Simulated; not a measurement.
**CaGaSi: what changed settings do**

The reference input for the program (plane-wave DFT with PAW):

```yaml
crystal:
  lattice:
    - [4.1079182483, 0.0, 0.0]
    - [-2.0539591241, 3.5575615597, 0.0]
    - [0.0, 0.0, 4.40848383]
  atoms:
    - { symbol: Ca, position: [0.66666667, 0.33333333, 0.0] }
    - { symbol: Ga, position: [0.0, 0.0, 0.5] }
    - { symbol: Si, position: [0.33333333, 0.66666667, 0.5] }
basis:
  ecutwfc: 420
kpoints:
  mp_grid: { grid: [6, 6, 4] }
hamiltonian:
  xc: pbe
scf:
  occupations: { method: gaussian, width: 0.1 }
output:
  forces: true
  stress: true
  eigenvalues: true
```

Command:

```bash
dft run input.yaml --threads 1 --pin off --max-ram 1331MiB --backend cpu --events-out ev --progress --plain --runs-dir out
```

The run converges in 7 SCF iterations on 21 irreducible k-points: pressure 1.11 GPa, no gap.

These settings were drawn at random to show what each does; none of the numbers is a converged property of the crystal. Each trial's input is given as a difference from the reference's; energies are extrapolated to zero smearing where there is one, and pressure is positive in compression.

Trial 1:

```diff
 hamiltonian:
-  xc: pbe
+  xc: rpbe
 scf:
-  occupations: { method: gaussian, width: 0.1 }
+  occupations: { method: fermi_dirac, width: "300 K" }
```

The run converges in 7 SCF iterations on 21 irreducible k-points: pressure 3.11 GPa, no gap.

Trial 2 (one atom moved):

```diff
 crystal:
   atoms:
-    - { symbol: Si, position: [0.33333333, 0.66666667, 0.5] }
+    - { symbol: Si, position: [0.3455049485, 0.6666666667, 0.5] }
 basis:
-  ecutwfc: 420
+  ecutwfc: 430
```

The run converges in 7 SCF iterations on 60 irreducible k-points: energy 4.70 meV per atom above the reference, pressure 1.21 GPa, largest force 0.586 eV/Å, no gap.

Trial 3:

```diff
 basis:
-  ecutwfc: 420
+  ecutwfc: 500
 kpoints:
-  mp_grid: { grid: [6, 6, 4] }
+  mp_grid: { kspacing: 1.0 }
+  band_path: { path: [[0, 0, 0], [0.5, 0, 0], [0.5, 0.5, 0.5]], npoints: 4 }
 hamiltonian:
-  xc: pbe
+  xc: r2scan
```

The run converges in 7 SCF iterations on 4 irreducible k-points: pressure 0.33 GPa, no gap.

Wall times with 3 atoms in the input: RPBE single point, 5.5 s; r2SCAN single point, 7.8 s; PBE single point (2 runs), 5.7 to 13 s each. They ran on one thread (processor not recorded). Each time covers all that its run computed. The program was a development build.
